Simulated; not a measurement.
BaAlGeH under changes of volume

One of the cells (21.319 Å³/atom); the others are scaled copies at fixed shape and fractional positions:

```xyz
4
Lattice="4.3448 0.0000 0.0000 -2.1724 3.7627 0.0000 0.0000 0.0000 5.2161" Properties=species:S:1:pos:R:3 pbc="T T T"
Ba    0.0000    0.0000    0.0000
Ge    0.0000    2.5085    2.3738
Al    2.1724    1.2542    2.8141
H     2.1724    1.2542    4.5395
```

* Program: an electronic-structure code
* Functional: PBE
* Potentials or basis: built-in PAW
* Cutoff: 420 eV (not typed: the program's choice for these potentials)
* k mesh: 7 × 7 × 5
* Occupations: fermi-dirac, width 0.05 eV
* Spin: no spin polarisation

```tsv
volume (Å³/atom)	energy over the lowest point (meV/atom)	pressure (GPa)	gap on the mesh (eV)	largest force (eV/Å)
20.040	22.72	4.7	0.89	0.260
20.466	12.07	3.3	0.89	0.199
20.892	4.96	2.1	0.88	0.142
21.319	1.05	0.9	0.87	0.089
21.745	0.00	-0.1	0.87	0.064
22.171	1.55	-1.0	0.86	0.066
22.598	?	?	?	?
```

Problem. What does the run at 22.598 Å³/atom give?

Solution. Energy over the lowest point 5.43 meV/atom; pressure -1.9 GPa; gap on the mesh 0.85 eV; largest force 0.110 eV/Å.

Worked out: A Birch-Murnaghan fit of order 3 (a polynomial in V^(-2/3)) to the other rows has its minimum at 21.70 Å³/atom with B0 = V·E''(V) = 50 GPa and B' = 4.3 at fixed shape and positions, which overstates the stiffness. It gives 5.43 meV/atom at 22.598 Å³/atom, against the run's 5.43, and -dE/dV = -1.9 GPa, against -1.9. A straight line through the other rows of the gap, of slope -0.311 eV per unit of ln V, extrapolates to 0.86 eV, against the run's 0.85.

Energies are extrapolated to zero smearing.

Caveats: odd divisions of the mesh miss points on the zone boundary, where band edges often lie, so the gap on the mesh can be too wide; spin-orbit coupling is left out, which moves the levels of the heavy elements.

A mesh can miss the band edges.

Cost: 7 timed runs behind this (PBE single point; inputs of 4 atoms) took 3.1 to 6.1 s of wall time each (median 4.4 s), on 2 threads of Intel Xeon at 2.7 GHz. Launch command: `dft run input.yaml --threads 2 --pin off --max-ram 5120MiB --backend cpu --events-out ev --progress --plain --runs-dir out`. The hosts were shared, so the times are rough. The program was a development build.
